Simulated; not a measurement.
# ScF3 (Pm-3m): relaxation of cell and atoms with HF

Aim: the relaxation of cell and atoms of ScF3 with HF.

Everything below comes from runs of the program. Logs are shortened: lines on timing, memory, paths and dates and some standing lists are left out, and cuts for length are marked.

## Step 1: The crystal as given

The structure is cubic, space group Pm-3m (No. 221). Conventional cell: a = 4.012 Å, b = 4.012 Å, c = 4.012 Å, α = 90.00°, β = 90.00°, γ = 90.00°. Sc (site symmetry m-3m) is surrounded by 6 F at 2.01 Å. F (site symmetry 4/mmm) is surrounded by 2 Sc at 2.01 Å.

## Step 2: Relaxation of cell and atoms, HF

The input, input.yaml:

```yaml
crystal:
  lattice:
    - [4.01245, 0.0, 0.0]
    - [0.0, 4.01245, 0.0]
    - [0.0, 0.0, 4.01245]
  atoms:
    - { symbol: Sc, position: [0.0, 0.0, 0.0] }
    - { symbol: F, position: [0.0, 0.0, 0.5] }
    - { symbol: F, position: [0.0, 0.5, 0.0] }
    - { symbol: F, position: [0.5, 0.0, 0.0] }
hamiltonian:
  xc: hf
  pseudopotentials: { kind: paw }
kpoints:
  mp_grid: { grid: [4, 4, 4] }
scf:
  occupations: { method: fermi_dirac, width: 0.05 }
output:
  forces: true
  stress: true
  write_density: true
  write_potential: true
  elf: true
  volumetric_format: npy
relax:
  f_tol: 0.01
  max_steps: 40
  cell: { stress_tol: 0.05 }
```

Potentials or basis: built-in PAW.

Launch:

```bash
dft run input.yaml --threads 2 --pin off --max-ram 5632MiB --backend cpu --events-out ev --progress --plain --runs-dir out
```

Standard output:

```text
Warning: RAYON_NUM_THREADS=2 ignored (pool sized by the plan → 2); use --threads N
Engine: dft, aarch64-unknown-linux-gnu
Pseudopotentials: kind: paw
Pseudopotential: Sc, paw, valence charge 11, recommended cutoff 420 eV (normal), Sc.paw
Pseudopotential: F, paw, valence charge 7, recommended cutoff 420 eV (normal), F.paw
Functional definition: HF
  exchange = exact_x
  correlation = 0
Crystal: 4 atoms, lattice volume = 64.599 Å³
Basis set: ecut = 420 eV, 1237 PW (Γ)
Bands: 20, of which v1, the nominal top of the filled ones, is band 16 counted from 1 (15 counted from 0)
Symmetry: 48 space group operations
Space group: Pm-3m (ITA 221), of the structure as read, at distance tolerance 4.0e-5 Å
k-points: 10 of 64
Non-local potential: Sc, projectors of the file, l = 0: 3, l = 1: 2, l = 2: 3, l = 3: 1
Non-local potential: F, projectors of the file, l = 0: 2, l = 1: 2, l = 2: 1
PAW form: soft (Blöchl's): semilocal exchange-correlation on the pseudo side does not see the compensation charge
PAW frozen core: Sc, regenerated for the run's functional, and the local potential with it (the file was generated under x = pbe(κ = 0.804, μ = 0.2195149727645171), c = pbe(β = 0.06672455060314922))
PAW frozen core: F, regenerated for the run's functional, and the local potential with it (the file was generated under x = pbe(κ = 0.804, μ = 0.2195149727645171), c = pbe(β = 0.06672455060314922))
PAW one-centre angular grid: Sc, 590 points (default); XC on 64 Gauss nodes
PAW one-centre angular grid: F, 110 points (default); XC on 64 Gauss nodes
Initial density: superposition of atomic densities (neutral atoms: chi_scale 0, normalization atom), corrected by the library's trained network
Initial wavefunctions: pseudopotential atomic-orbital guess
Functional: x = pbe(κ = 0.804, μ = 0.2195149727645171), c = none, warm-up for x = 0 pbe(κ = 0.804, μ = 0.2195149727645171) + 1 exact, c = none
SCF iter   1: F=—  HF=-4519.247681 eV  |F-HF|=—  |Δ(HF+E_count)|=         —  Δρ=4.60e-3  dr2=1.13e-2  ethr=1.77e-3  ⟨swp⟩=5.5  Hψ=811  notcnv=0
preconditioner: auto → none  [insulator: Δε(μ)=6.493 eV  Ē_g=17.348 eV  σ=0.050 eV  W_gap=1.00  n_scr=18 (ndim 8)  ℏωp=25.3 eV  f_vac=0.292  D(μ)=0.00/eV (n_scr^D=0)]
iter 2 solved again at ethr=2.76e-6 eV; its pass at ethr=3.54e-5 eV (dr2=8.85e-4 eV) is discarded
SCF iter   2: F=-4519.243176 eV  HF=-4519.243636 eV  |F-HF|=4.60e-4  |Δ(HF+E_count)|=   4.05e-3  Δρ=1.90e-3  dr2=8.83e-4  ethr=2.76e-6  ⟨swp⟩=2.1  Hψ=940  notcnv=0  defer=1
SCF 1 stopped early in 2 iterations: F = -4519.243176 eV  dr2 = 8.83e-4
Initial density: handed on by an earlier stage of this run
Initial wavefunctions: those handed on with the density
Functional: x = 0 pbe(κ = 0.804, μ = 0.2195149727645171) + 1 exact, c = none
Frozen-core exchange: fock
SCF iter   1: F=—  HF=-4523.041095 eV  |F-HF|=—  |Δ(HF+E_count)|=         —  Δρ=2.76e-2  dr2=6.15e-1  ethr=2.76e-5  ⟨swp⟩=9.2  Hψ=937  notcnv=0
preconditioner: auto → none  [insulator: Δε(μ)=19.376 eV  Ē_g=34.526 eV  σ=0.050 eV  W_gap=1.00  n_scr=18 (ndim 8)  ℏωp=25.3 eV  f_vac=0.286  D(μ)=0.00/eV (n_scr^D=0)]
SCF iter   2: F=—  HF=-4522.717762 eV  |F-HF|=—  |Δ(HF+E_count)|=   3.23e-1  Δρ=1.22e-2  dr2=2.24e-1  ethr=2.76e-5  ⟨swp⟩=4.8  Hψ=792  notcnv=0
SCF iter   3: F=—  HF=-4523.368062 eV  |F-HF|=—  |Δ(HF+E_count)|=   6.50e-1  Δρ=9.09e-3  dr2=8.78e-2  ethr=2.76e-5  ⟨swp⟩=5.0  Hψ=796  notcnv=0
SCF iter   4: F=—  HF=-4523.409297 eV  |F-HF|=—  |Δ(HF+E_count)|=   4.12e-2  Δρ=5.98e-3  dr2=2.52e-2  ethr=2.76e-5  ⟨swp⟩=4.6  Hψ=648  notcnv=0
SCF iter   5: F=-4523.402491 eV  HF=-4523.402734 eV  |F-HF|=2.43e-4  |Δ(HF+E_count)|=   6.56e-3  Δρ=8.83e-4  dr2=1.01e-3  ethr=2.76e-5  ⟨swp⟩=4.0  Hψ=653  notcnv=0
SCF 2 stopped early in 5 iterations: F = -4523.402491 eV  dr2 = 1.01e-3
hybrid outer 1: dexx = +1.124e0 eV, tail = 8.48e-3 eV
Frozen-core exchange: fock
SCF iter   1: F=—  HF=-4523.419584 eV  |F-HF|=—  |Δ(HF+E_count)|=         —  Δρ=1.65e-3  dr2=5.89e-4  ethr=1.33e-4  ⟨swp⟩=3.4  Hψ=450  notcnv=0
preconditioner: auto → none  [insulator: Δε(μ)=19.031 eV  Ē_g=33.392 eV  σ=0.050 eV  W_gap=1.00  n_scr=18 (ndim 8)  ℏωp=25.3 eV  f_vac=0.323  D(μ)=0.00/eV (n_scr^D=0)]
[... 179 lines left out ...]
SCF iter   4: F=—  HF=-4523.451181 eV  |F-HF|=—  |Δ(HF+E_count)|=   1.87e-7  Δρ=4.69e-6  dr2=4.16e-9  ethr=2.57e-12  ⟨swp⟩=5.7  Hψ=839  notcnv=0  defer=39
SCF iter   5: F=-4523.451181 eV  HF=-4523.451181 eV  |F-HF|=1.82e-10  |Δ(HF+E_count)|=   2.68e-9  Δρ=1.15e-6  dr2=1.64e-10  ethr=2.57e-12  ⟨swp⟩=5.7  Hψ=762  notcnv=0
SCF 20 stopped early in 5 iterations: F = -4523.451181 eV  dr2 = 1.64e-10
hybrid outer 1: dexx = +6.491e-6 eV, tail = 2.90e-7 eV
Frozen-core exchange: fock
SCF iter   1: F=—  HF=-4523.451187 eV  |F-HF|=—  |Δ(HF+E_count)|=         —  Δρ=4.43e-6  dr2=3.05e-9  ethr=4.53e-9  ⟨swp⟩=11.5  Hψ=756  notcnv=0
preconditioner: auto → none  [insulator: Δε(μ)=18.907 eV  Ē_g=33.660 eV  σ=0.050 eV  W_gap=1.00  n_scr=18 (ndim 8)  ℏωp=24.8 eV  f_vac=0.331  D(μ)=0.00/eV (n_scr^D=0)]
SCF iter   2: F=—  HF=-4523.451187 eV  |F-HF|=—  |Δ(HF+E_count)|=   1.38e-9  Δρ=2.11e-6  dr2=6.62e-10  ethr=7.44e-12  ⟨swp⟩=3.2  Hψ=470  notcnv=0
Mixer restart at iter 2: flushing history
SCF iter   3: F=-4523.451187 eV  HF=-4523.451187 eV  |F-HF|=7.46e-11  |Δ(HF+E_count)|=   1.30e-9  Δρ=4.47e-7  dr2=8.85e-11  ethr=1.00e-12  ⟨swp⟩=5.1  Hψ=664  notcnv=0
SCF 21 stopped early in 3 iterations: F = -4523.451187 eV  dr2 = 8.85e-11
hybrid outer 2: dexx = +9.715e-9 eV, tail = 1.39e-9 eV, Δε = 1.32e-4 eV (about 1.00e-5 eV left of the loop's levels)
Frozen-core exchange: fock
SCF iter   1: F=—  HF=-4523.451187 eV  |F-HF|=—  |Δ(HF+E_count)|=         —  Δρ=5.06e-7  dr2=3.10e-11  ethr=2.18e-11  ⟨swp⟩=11.6  Hψ=762  notcnv=0
preconditioner: auto → none  [insulator: Δε(μ)=18.905 eV  Ē_g=33.454 eV  σ=0.050 eV  W_gap=1.00  n_scr=18 (ndim 8)  ℏωp=24.8 eV  f_vac=0.331  D(μ)=0.00/eV (n_scr^D=0)]
SCF iter   2: F=-4523.451187 eV  HF=-4523.451187 eV  |F-HF|=8.19e-12  |Δ(HF+E_count)|=  2.73e-11  Δρ=3.04e-7  dr2=1.01e-11  ethr=1.00e-12  ⟨swp⟩=5.0  Hψ=490  notcnv=0
SCF 22 converged in 2 iterations: F = -4523.451187 eV  dr2 = 1.01e-11
  Residual-converged pass: ⟨swp⟩=3.0  Hψ=464  notcnv=0  max |occ|·‖R‖ = 9.8e-8 eV (tolerance 1.3e-7 eV)  dr2=1.10e-11  dr2_onsite=2.42e-12  max |Δocc| = 0.0e0
hybrid outer 3: dexx = +1.357e-10 eV, tail = 3.89e-11 eV, Δε = 1.84e-5 eV (about 3.01e-6 eV left of the loop's levels)
relax step   5: F+E_penalty+E_count = -4523.45118737 eV  Δ(F+E_penalty+E_count) = -7.453e-4 eV  max|allowed force component| = 1.705e-30 eV/Å  Δτ_max = 0.0000 Å  P = -0.006 GPa  Ω = 67.133 Å³  stress off target by 5.60e-3 GPa  SCF on the basis re-selected at this cell (its energy is not comparable with the rows above)  (10 SCF iters)
basis re-selected at this cell: Δ(F+E_penalty+E_count) = -7.453e-4 eV, ΔP = -0.006 GPa vs the last step (what re-selecting the basis moved, of the pressure what is left beyond the Pulay correction that the steps carried, after the strain that the cell walked since its last selection, with what the two solves' SCF thresholds leave and, on support functions, any second-order correction that the steps lacked; it is no measure of the basis error at this ecutwfc). The dense FFT grid was sized anew with the basis: this SCF ran on 30×30×30 points, the steps before it on 27×27×27, so part of this shift can come from that change (see relax.cell in the input reference). This SCF's stress stands 5.60e-3 GPa from its target on what of the cell is left free (relax.cell.stress_tol is 5.00e-2 GPa) and its largest allowed force component is 1.71e-30 eV/Å (relax.f_tol is 1.00e-2 eV/Å): within both
hybrid SCF converged: 3 outer / 10 inner (+0 warm-up), last move |dexx| = 1.36e-10 eV, tail = 3.89e-11 eV
Stability not checked: this state was not tested for a lower state beside it, because the functional holds exact exchange (a hybrid, or Hartree-Fock), whose exchange loop this test does not read (fock_operator; see scf.lower_state_search)
Free energy (F): -4523.451187 eV
Frozen-core exchange: fock
Harris-Foulkes:  -4523.451187 eV  (|F-HF|=8.19e-12)
Internal energy: -4523.451187 eV  (E = F + TS)
E sigma→0 (E₀):  -4523.451187 eV
Fermi energy:    1.720946 eV
--- Per-component energies (eV) ---
  E_band       = -714.427028
  E_kinetic    = 898.708971
  E_local      = -3397.197466  (includes V_loc(G=0)·N_el)
  E_nonlocal   = 272.739600
  E_hartree    = 1290.765322
  E_xc         = 0.000000
  E_vxc        = 0.000000  (∫ρ·V_xc dr)
  E_exx        = -513.796263  (= α·E_x^exact, valence–valence)
  E_paw        = -1344.867017  (= ΣΔE_a)
  E_vpaw       = -42.622567  (= ΣTr[D̂ρ^β])
  E_aug_tail   = 0.006276  (compensation charges beyond the density's cutoff)
  E_ewald      = -1728.953915
  E_core_change = -0.856694  (= ΣΔE_core)
  E_smearing   = -0.000000  (= −TS)
  E_closure    = -0.000002  (closes the sum)
  Σ components = -4523.451187   (vs F -4523.451187, Δ=0.00e0)
--- Forces (eV/Å), atoms counted from 1 ---
  atom   1  Sc     0.00000000    -0.00000000    -0.00000000
  atom   2  F      0.00000000    -0.00000000    -0.00000000
  atom   3  F     -0.00000000    -0.00000000     0.00000000
  atom   4  F     -0.00000000    -0.00000000     0.00000000
  max |Σ_I F_I| component: 3.70e-30 eV/Å
--- Stress (GPa, compression-positive) ---
       -0.005598      -0.000000      -0.000000
       -0.000000      -0.005598       0.000000
       -0.000000       0.000000      -0.005598
  P = ⅓ Tr σ = -0.0056 GPa (-0.056 kbar)
--- Band table (eV; the first three rows and the last of 10) ---
  k-point 0: bands = ["-64.1962", "-36.5486", "-36.5486", "-36.5486", "-33.9423", "-33.6350", "-33.6350", "-9.6802", "-9.6802", "-9.6802", "-8.4617", "-8.4617", "-8.4617", "-8.2756", "-8.2756", "-8.2756", "11.1116", "12.5651"]
  k-point 1: bands = ["-64.1938", "-37.0840", "-36.5446", "-36.5446", "-33.8481", "-33.6326", "-32.9457", "-10.1748", "-9.5820", "-9.5820", "-8.7951", "-8.6374", "-8.6374", "-8.5187", "-8.3249", "-8.3249", "11.9181", "12.6065"]
  k-point 2: bands = ["-64.1914", "-37.4713", "-36.5405", "-36.5405", "-33.8350", "-33.6303", "-32.3105", "-10.8516", "-9.4122", "-9.4122", "-9.0790", "-8.9200", "-8.9200", "-8.5751", "-8.3350", "-8.3350", "12.6486", "13.4750"]
  k-point 9: bands = ["-64.1829", "-37.4531", "-37.4531", "-37.4531", "-32.3023", "-32.3023", "-32.3023", "-11.2054", "-10.6487", "-10.6487", "-10.0867", "-10.0867", "-10.0867", "-7.7929", "-7.7929", "-7.7929", "14.4731", "14.5781"]
  guard bands above this table: 2 of the run's 20 bands. The solve was not asked for them (output.publish_guard_bands: true or output.eigenvalues: true publishes all)
--- Relaxed structure (4 steps of the walk, 4 accepted, 1 SCFs on fresh bases) ---
  F+E_penalty+E_count = -4523.45118737 eV   max|allowed force component| = 1.705e-30 eV/Å   (the final SCF, on the basis selected at the relaxed cell)
  cell:  # Å, volume = 67.1328 Å³
    - [4.0642303696659905, -1.2852071568990343e-33, 0.0]
    - [-1.2852071568990343e-33, 4.0642303696659905, 0.0]
    - [-2.5679065925163143e-34, 0.0, 4.0642303696659905]
  atoms:
    - { symbol: Sc, position: [-1.1718469765830987e-38, 4.882695741907472e-39, 6.835774033885963e-39] }
    - { symbol: F, position: [-3.515540931284279e-38, 4.980349652255991e-38, 0.5] }
    - { symbol: F, position: [-1.9530782952353243e-38, 0.5, -9.765391476167917e-40] }
    - { symbol: F, position: [0.5, 2.9296174430785677e-39, -9.765391480715282e-40] }
```

Run time: 53 s. Hardware: 2 threads of Arm Neoverse V2, shared host; peak memory 0.95 GiB.

What came out:

- Free energy: -4523.4512 eV
- Relaxed volume: 16.78 Å³/atom
- Relaxed cell: a = 4.064 Å, b = 4.064 Å, c = 4.064 Å, α = 90.00°, β = 90.00°, γ = 90.00°
- Space group after relaxing (to 0.05 Å): Pm-3m (No. 221)
- Energy gained by relaxing: 7.7 meV/atom
- Ionic steps: 5
- Pressure after relaxing: 0.0 GPa
- Band gap on the k mesh: 18.90 eV, indirect (least direct gap 19.39 eV)

Step by step:
| step | energy change (eV) | largest force (eV/Å) | volume (Å³) |
| --- | --- | --- | --- |
| 1 | 0.0000 | 0.0000 | 64.60 |
| 2 | -0.0279 | 0.0000 | 66.38 |
| 3 | -0.0303 | 0.0000 | 67.10 |
| 4 | -0.0302 | 0.0000 | 67.13 |
| 5 | -0.0310 | 0.0000 | 67.13 |

Final structure:
```yaml
crystal:
  lattice:
    - [4.06423, 0.00000, 0.00000]
    - [0.00000, 4.06423, 0.00000]
    - [0.00000, 0.00000, 4.06423]
  atoms:
    - { symbol: Sc, position: [0.00000, 0.00000, 0.00000] }
    - { symbol: F, position: [0.00000, 0.00000, 0.50000] }
    - { symbol: F, position: [0.00000, 0.50000, 0.00000] }
    - { symbol: F, position: [0.50000, 0.00000, 0.00000] }
```

Caveat: the plane-wave basis is chosen anew once the cell has moved, so the energies of steps on either side of that aren't comparable; the PAW data sets come from PBE, with cores solved anew for the run's functional, which leaves a small shift of forces and pressure. Zero-point motion and thermal expansion aren't in these numbers.
